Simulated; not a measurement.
## Al3Cu: computed properties

All numbers below come from DFT PBE, scalar-relativistic, plane waves, PAW.

Cutoff 420 eV; k points 16×16×6 on the computed 4-atom cell (Γ-centred); Gaussian smearing, width 0.10 eV; no spin polarisation.

The structure is relaxed at this level of theory with its symmetry kept. Whether it is the stable form of this composition wasn't checked.

```xyz
4
Lattice="2.8030 0.0000 0.0000 0.0000 2.8030 0.0000 0.0000 0.0000 7.6758" Properties=species:S:1:pos:R:3 pbc="T T T"
Al    0.0000    0.0000    3.8379
Al    1.4015    1.4015    1.7100
Al    1.4015    1.4015    5.9658
Cu    0.0000    0.0000    0.0000
```

| Property | Result |
| --- | --- |
| Space group | P4/mmm (No. 123) |
| Volume per atom | 15.08 Å³ |
| Formation energy from the elements' standard states (uncorrected) | -0.089 eV/atom |
| Kohn–Sham band gap | none (metal) |
| Density of states at the Fermi level | 1.24 states/eV per cell |
| Löwdin character within 0.5 eV of the Fermi level | Al 3p 59 %, Al 3s 23 %, unprojected 8 % |
| Bader charges (e) | Al (1 in the cell) 0.03, Al (2 in the cell) 0.53, Cu (1 in the cell) -1.09 |

Run times: 3 timed runs behind this needed 1.9 to 36 s of wall time each, on one thread of Intel Xeon 6975P-C (Granite Rapids), where recorded. For example: PBE single point, 36 s. Some hosts were shared with other jobs. The program was a development build.
